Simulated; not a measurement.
# Al2O3 (C2/c): settings compared

The runs below take Al2O3 through projected density of states, with BLYP, r2SCAN.

Program: an electronic-structure code. These are calculated values, not measurements. Logs are shortened: lines on timing, memory, paths and dates and some standing lists are left out, and cuts for length are marked.

### Step 1. Starting point

Symmetry: C2/c, No. 15, monoclinic system. The conventional cell has a = 8.867 Å, b = 5.740 Å, c = 5.146 Å, α = 90.00°, β = 115.17°, γ = 90.00°. Al (site symmetry 1) has 5 O at 1.78 to 2.02 Å as nearest neighbours. Around O (site symmetry 1) lie 3 Al at 1.78 to 1.89 Å. Around O (site symmetry 2) lie 4 Al at 1.88 to 2.02 Å.

The cell comes from a database or a generator and needn't be the stable form of this composition.

### Step 2. Projected density of states, BLYP

Input file input.yaml:

```yaml
crystal:
  lattice:
    - [4.4334771845, -2.8698963189, 0.0]
    - [4.4334771845, 2.8698963189, 0.0]
    - [-2.1885524425, 0.0, 4.657856567]
  atoms:
    - { symbol: Al, position: [0.742024, 0.927251, 0.418957] }
    - { symbol: Al, position: [0.257976, 0.072749, 0.581043] }
    - { symbol: Al, position: [0.927251, 0.742024, 0.918957] }
    - { symbol: Al, position: [0.072749, 0.257976, 0.081043] }
    - { symbol: O, position: [0.392686, 0.180622, 0.354953] }
    - { symbol: O, position: [0.957358, 0.042642, 0.25] }
    - { symbol: O, position: [0.819378, 0.607314, 0.145047] }
    - { symbol: O, position: [0.607314, 0.819378, 0.645047] }
    - { symbol: O, position: [0.042642, 0.957358, 0.75] }
    - { symbol: O, position: [0.180622, 0.392686, 0.854953] }
hamiltonian:
  xc: blyp
  pseudopotentials: { kind: paw }
kpoints:
  mp_grid: { grid: [6, 6, 6] }
scf:
  occupations: { method: fermi_dirac, width: 0.05 }
  n_extra_bands: 25
output:
  forces: true
  stress: true
  eigenvalues: true
  dos: { projected: true, de: 0.05, nscf_kmesh: { grid: [9, 9, 9] } }
  write_density: true
  write_potential: true
  elf: true
  volumetric_format: npy
```

Potentials or basis: built-in PAW.

Started as:

```
$ dft run input.yaml --threads 4 --pin off --max-ram 11264MiB --backend cpu --events-out ev --progress --plain --runs-dir out
```

Standard output:

```text
Warning: RAYON_NUM_THREADS=4 ignored (pool sized by the plan → 4); use --threads N
scf.n_extra_bands = 25 over 24 filled bands (N_el = 48.0): the run solves 49 bands
Engine: dft, aarch64-unknown-linux-gnu
Pseudopotentials: kind: paw
Pseudopotential: Al, paw, valence charge 3, recommended cutoff 420 eV (normal), Al.paw
Pseudopotential: O, paw, valence charge 6, recommended cutoff 420 eV (normal), O.paw
Functional definition: BLYP
  parameter beta = 0.0042
  parameter a = 0.04918
  parameter b = 0.132
  parameter c = 0.2533
  parameter d = 0.349
  exchange = b88_x(beta = beta)
  correlation = lyp_c(a = a, b = b, c = c, d = d)
Crystal: 10 atoms, lattice volume = 118.530 Å³
Basis set: ecut = 420 eV, 2313 PW (Γ), exchange–correlation on 72×72×72 points (8 copies of the dense FFT grid, shifted against one another)
Bands: 49, of which v1, the nominal top of the filled ones, is band 24 counted from 1 (23 counted from 0)
Symmetry: 4 space group operations
Space group: C2/c (ITA 15), of the structure as read, at distance tolerance 4.9e-5 Å
k-points: 68 of 216
Non-local potential: Al, projectors of the file, l = 0: 2, l = 1: 2, l = 2: 1
Non-local potential: O, projectors of the file, l = 0: 2, l = 1: 2, l = 2: 1
PAW form: soft (Blöchl's): semilocal exchange-correlation on the pseudo side does not see the compensation charge
PAW frozen core: Al, regenerated for the run's functional, and the local potential with it (the file was generated under x = pbe(κ = 0.804, μ = 0.2195149727645171), c = pbe(β = 0.06672455060314922))
PAW frozen core: O, regenerated for the run's functional, and the local potential with it (the file was generated under x = pbe(κ = 0.804, μ = 0.2195149727645171), c = pbe(β = 0.06672455060314922))
PAW one-centre angular grid: Al, 110 points (default); XC on 64 Gauss nodes
PAW one-centre angular grid: O, 110 points (default); XC on 64 Gauss nodes
Initial density: superposition of atomic densities (neutral atoms: chi_scale 0, normalization atom), corrected by the library's trained network
Initial wavefunctions: pseudopotential atomic-orbital guess
Functional: x = b88, c = lyp
SCF iter   1: F=—  HF=-5594.760004 eV  |F-HF|=—  |Δ(HF+E_count)|=         —  Δρ=1.76e-2  dr2=2.43e-1  ethr=1.77e-3  ⟨swp⟩=5.6  Hψ=15666  notcnv=0  defer=693
preconditioner: auto → Resta (q_TF=auto, 2.347 Å⁻¹)  ε∞=2.5  [insulator: Δε(μ)=4.881 eV  Ē_g=19.380 eV  σ=0.050 eV  W_gap=1.00  n_scr=20 (ndim 8)  ℏωp=23.6 eV  f_vac=0.097  D(μ)=0.00/eV (n_scr^D=0)  ε∞_Penn≈2.5]
SCF iter   2: F=—  HF=-5594.692238 eV  |F-HF|=—  |Δ(HF+E_count)|=   6.78e-2  Δρ=3.32e-3  dr2=8.89e-3  ethr=5.07e-4  ⟨swp⟩=2.6  Hψ=5565  notcnv=0  defer=1309
SCF iter   3: F=—  HF=-5594.690950 eV  |F-HF|=—  |Δ(HF+E_count)|=   1.29e-3  Δρ=1.20e-3  dr2=1.28e-3  ethr=1.85e-5  ⟨swp⟩=2.0  Hψ=3255  notcnv=0  defer=1309
SCF iter   4: F=—  HF=-5594.691420 eV  |F-HF|=—  |Δ(HF+E_count)|=   4.71e-4  Δρ=1.44e-4  dr2=2.18e-5  ethr=2.66e-6  ⟨swp⟩=2.0  Hψ=3194  notcnv=0  defer=1309
SCF iter   5: F=—  HF=-5594.691374 eV  |F-HF|=—  |Δ(HF+E_count)|=   4.68e-5  Δρ=1.02e-4  dr2=9.06e-6  ethr=4.54e-8  ⟨swp⟩=2.0  Hψ=3652  notcnv=0  defer=1309
SCF iter   6: F=—  HF=-5594.691373 eV  |F-HF|=—  |Δ(HF+E_count)|=   9.43e-7  Δρ=2.00e-5  dr2=3.80e-7  ethr=1.89e-8  ⟨swp⟩=2.0  Hψ=3329  notcnv=0  defer=1309
SCF iter   7: F=-5594.691373 eV  HF=-5594.691373 eV  |F-HF|=2.42e-8  |Δ(HF+E_count)|=   9.13e-8  Δρ=3.84e-6  dr2=1.84e-8  ethr=2.08e-10  ⟨swp⟩=17.5  Hψ=27193  notcnv=0
SCF 1 converged in 7 iterations: F = -5594.691373 eV  dr2 = 1.84e-8
NSCF: frozen V_eff on 205 k-points
SCF converged after 7 iterations
Free energy (F): -5594.691373 eV
Harris-Foulkes:  -5594.691373 eV  (|F-HF|=2.42e-8)
Internal energy: -5594.691373 eV  (E = F + TS)
E sigma→0 (E₀):  -5594.691373 eV
Fermi energy:    6.306290 eV
--- Per-component energies (eV) ---
  E_band       = -108.348932
  E_kinetic    = 1174.604584
  E_local      = -2786.060718  (includes V_loc(G=0)·N_el)
  E_nonlocal   = 331.252017
  E_hartree    = 1045.433170
  E_xc         = -602.562666
  E_vxc        = -680.745164  (∫ρ·V_xc dr)
  E_paw        = -2856.754265  (= ΣΔE_a)
  E_vpaw       = -238.283320  (= ΣTr[D̂ρ^β])
  E_aug_tail   = 0.015386  (compensation charges beyond the density's cutoff)
  E_ewald      = -1900.683675
  E_core_change = 0.064796  (= ΣΔE_core)
  E_smearing   = -0.000000  (= −TS)
  E_closure    = -0.000000  (closes the sum)
  Σ components = -5594.691373   (vs F -5594.691373, Δ=0.00e0)
--- Forces (eV/Å), atoms counted from 1 ---
  atom   1  Al    -0.00409746    -0.02348588    -0.02361287
  atom   2  Al     0.00409746     0.02348588     0.02361287
  atom   3  Al    -0.00409746     0.02348588    -0.02361287
  atom   4  Al     0.00409746    -0.02348588     0.02361287
  atom   5  O      0.04103354    -0.04479015    -0.03559114
  atom   6  O      0.00000000    -0.04394198     0.00000000
  atom   7  O     -0.04103354    -0.04479015     0.03559114
  atom   8  O     -0.04103354     0.04479015     0.03559114
  atom   9  O      0.00000000     0.04394198     0.00000000
  atom  10  O      0.04103354     0.04479015    -0.03559114
  max |Σ_I F_I| component: 1.39e-17 eV/Å
--- Stress (GPa, compression-positive) ---
        2.707098       0.000000      -0.385453
        0.000000       2.091865       0.000000
       -0.385399       0.000000       3.055312
  P = ⅓ Tr σ = 2.6181 GPa (26.181 kbar)
--- Band table (eV; the first three rows and the last of 68) ---
  k-point 0: bands = ["-14.5095", "-13.0319", "-12.8564", "-12.7520", "-12.4379", "-12.0444", "-2.3494", "-2.1448", "-0.9113", "-0.5845", "-0.0885", "0.2066", "0.9131", "1.2171", "1.2537", "2.0600", "2.2875", "2.5372", "2.8855", "2.9401", "3.2481", "3.2810", "3.7731", "3.8767", "8.6152", "12.3400", "13.3434", "13.3772", "13.6087", "13.9279", "14.0193", "14.4387", "15.3366", "15.7929", "16.6001", "16.9396", "17.2243", "17.7658", "18.0822", "18.1592", "18.3002", "18.3450", "19.6794", "20.3662", "21.4770", "21.5117", "21.6414", "22.5675", "22.7338"]
  k-point 1: bands = ["-14.4300", "-13.1718", "-12.8636", "-12.7516", "-12.3922", "-12.0561", "-2.1705", "-2.1287", "-0.9660", "-0.5685", "0.0253", "0.1436", "0.9598", "1.1883", "1.5979", "1.9738", "2.0926", "2.3227", "2.6442", "3.0352", "3.2583", "3.2595", "3.7160", "3.8191", "9.0312", "12.4275", "12.9396", "13.0892", "13.5274", "13.6369", "14.4727", "14.9305", "15.4110", "16.1049", "16.2931", "16.7222", "17.5108", "17.5674", "17.8802", "18.2201", "18.3045", "18.5280", "19.5223", "19.9744", "21.1061", "21.1784", "21.7819", "22.4903", "22.5382"]
  k-point 2: bands = ["-14.2034", "-13.4921", "-12.8629", "-12.7844", "-12.2886", "-12.0985", "-2.0753", "-1.9198", "-0.8595", "-0.3242", "0.0316", "0.3083", "0.6351", "1.2727", "1.4816", "1.9422", "2.1243", "2.1391", "2.3192", "2.9486", "3.2443", "3.3135", "3.6318", "3.6625", "9.9925", "12.0461", "12.4281", "12.6398", "13.5613", "14.0207", "14.8642", "15.2382", "15.5933", "15.8248", "16.4750", "16.7711", "17.4896", "17.5752", "17.6587", "17.8078", "18.4782", "18.7183", "19.3475", "19.5552", "20.3436", "20.5970", "21.7581", "22.4671", "23.1959"]
  k-point 67: bands = ["-13.6883", "-13.6883", "-12.9752", "-12.9752", "-12.2912", "-12.2912", "-1.2901", "-1.2901", "-0.6482", "-0.6482", "0.1254", "0.1254", "1.1285", "1.1285", "1.6512", "1.6512", "2.0338", "2.0338", "2.1456", "2.1456", "3.1116", "3.1116", "3.2833", "3.2833", "11.6676", "11.6676", "13.0885", "13.0885", "14.1425", "14.1425", "14.7213", "14.7213", "15.4437", "15.4437", "16.0120", "16.0120", "16.4917", "16.4917", "18.4040", "18.4040", "18.8397", "18.8397", "19.7098", "19.7098", "21.2287", "21.2287", "22.4079", "22.4079", "22.6935"]
```

Wall time 19 s (4 threads of Arm Neoverse V2, shared host); peak memory 0.87 GiB.

Results:

```yaml
Free_energy: -5594.6914 eV
Pressure: 2.6 GPa
Largest_force: 0.070 eV/Å
Band_gap_on_the_k_mesh: 4.74 eV, direct
```

Forces on the atoms (eV/Å):
```
Al  -0.004 -0.023 -0.024
Al   0.004  0.023  0.024
Al  -0.004  0.023 -0.024
Al   0.004 -0.023  0.024
O    0.041 -0.045 -0.036
O    0.000 -0.044  0.000
O   -0.041 -0.045  0.036
O   -0.041  0.045  0.036
O    0.000  0.044  0.000
O    0.041  0.045 -0.036
```

Stress tensor (GPa, compression positive):
```
 2.71  0.00 -0.39
 0.00  2.09  0.00
-0.39  0.00  3.06
```

Levels at points of the mesh, in eV from the valence-band top:
| k point | band 20 | band 21 | band 22 | band 23 | band 24 | band 25 | band 26 | band 27 | band 28 | band 29 |
| --- | --- | --- | --- | --- | --- | --- | --- | --- | --- | --- |
| (0.00, 0.00, 0.00) | -0.94 | -0.63 | -0.60 | -0.10 | 0.00 | 4.74 | 8.46 | 9.47 | 9.50 | 9.73 |
| (0.00, 0.00, -0.50) | -1.28 | -0.48 | -0.48 | -0.37 | -0.37 | 7.21 | 7.21 | 8.47 | 8.47 | 10.15 |
| (0.00, -0.50, 0.00) | -1.12 | -0.92 | -0.72 | -0.58 | -0.32 | 6.73 | 7.76 | 8.86 | 8.87 | 9.57 |
| (0.00, -0.50, -0.50) | -1.04 | -0.94 | -0.52 | -0.29 | -0.25 | 7.56 | 8.12 | 8.52 | 9.24 | 9.36 |
| (-0.50, -0.50, 0.00) | -1.24 | -0.97 | -0.50 | -0.31 | -0.26 | 7.55 | 7.61 | 8.82 | 9.65 | 9.84 |
| (-0.50, -0.50, -0.50) | -1.73 | -0.77 | -0.77 | -0.59 | -0.59 | 7.79 | 7.79 | 9.21 | 9.21 | 10.27 |

States per cell in windows of 1 eV (zero at the valence-band top; states under -8 eV left out):
```tsv
from (eV)	total	O 2p	Al 3p	Al 3s	O 2s
-8.0	0.00	0.00	0.00	0.00	0.00
-7.0	0.27	0.20	0.01	0.05	0.00
-6.0	3.67	2.77	0.20	0.59	0.08
-5.0	5.07	3.94	0.67	0.29	0.14
-4.0	4.41	3.55	0.58	0.13	0.12
-3.0	6.34	5.48	0.58	0.10	0.11
-2.0	7.92	7.35	0.35	0.06	0.06
-1.0	8.30	7.94	0.18	0.03	0.05
0.0	0.01	0.01	0.00	0.00	0.00
1.0	0.00	0.00	0.00	0.00	0.00
2.0	0.00	0.00	0.00	0.00	0.00
3.0	0.00	0.00	0.00	0.00	0.00
4.0	0.01	0.00	0.00	0.01	0.00
5.0	0.29	0.02	0.07	0.11	0.08
6.0	0.79	0.10	0.28	0.19	0.19
7.0	1.19	0.17	0.53	0.18	0.23
```

Caveat: the pressure holds a Pulay correction of +0.8 GPa for the finite cutoff; the PAW data sets come from PBE, with cores solved anew for the run's functional, which leaves a small shift of forces and pressure. A k mesh can miss the band edges.

(Continued in part 2 of 2.)
